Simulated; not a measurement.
Input and command of a calculation (plane waves; scalar-relativistic PAW potentials unless the input names others):

```yaml
crystal:
  lattice:
    - [4.0944819175, 0.0, 0.0]
    - [0.0, 4.0944819175, 0.0]
    - [0.0, 0.0, 4.0944819175]
  atoms:
    - { symbol: Ti, position: [0.5, 0.5, 0.5] }
    - { symbol: Pb, position: [0.0, 0.0, 0.0] }
    - { symbol: O, position: [0.0, 0.5, 0.5] }
    - { symbol: O, position: [0.5, 0.0, 0.5] }
    - { symbol: O, position: [0.5, 0.5, 0.0] }
basis:
  ecutwfc: 420
kpoints:
  mp_grid: { grid: [8, 8, 8] }
  KSPACING: 0.3
hamiltonian:
  xc: pbe
scf:
  occupations: { method: gaussian, width: 0.02 }
  max_iter: 60
output:
  forces: true
  eigenvalues: true
  stress: true
```

```bash
dft run input.yaml --threads 1 --pin off --max-ram 2560MiB --backend cpu --events-out ev --progress --plain --runs-dir out
```

What will the program do with this input?

The program refuses it, because of a keyword of another program (kpoints.KSPACING: not typed → 0.3). Without that key it is accepted.

Abridged log:
```
Error: YAML parse error: error: line 16 column 3: unknown field `KSPACING`, expected one of mp_grid, list, band_path, initial_grid, further_shifts
  --> <input>:16:3
   |
14 | kpoints:
15 |   mp_grid: { grid: [8, 8, 8] }
16 |   KSPACING: 0.3
   |   ^ unknown field `KSPACING`, expected one of mp_grid, list, band_path, initial_grid, further_shifts
17 | hamiltonian:
18 |   xc: pbe
   |
```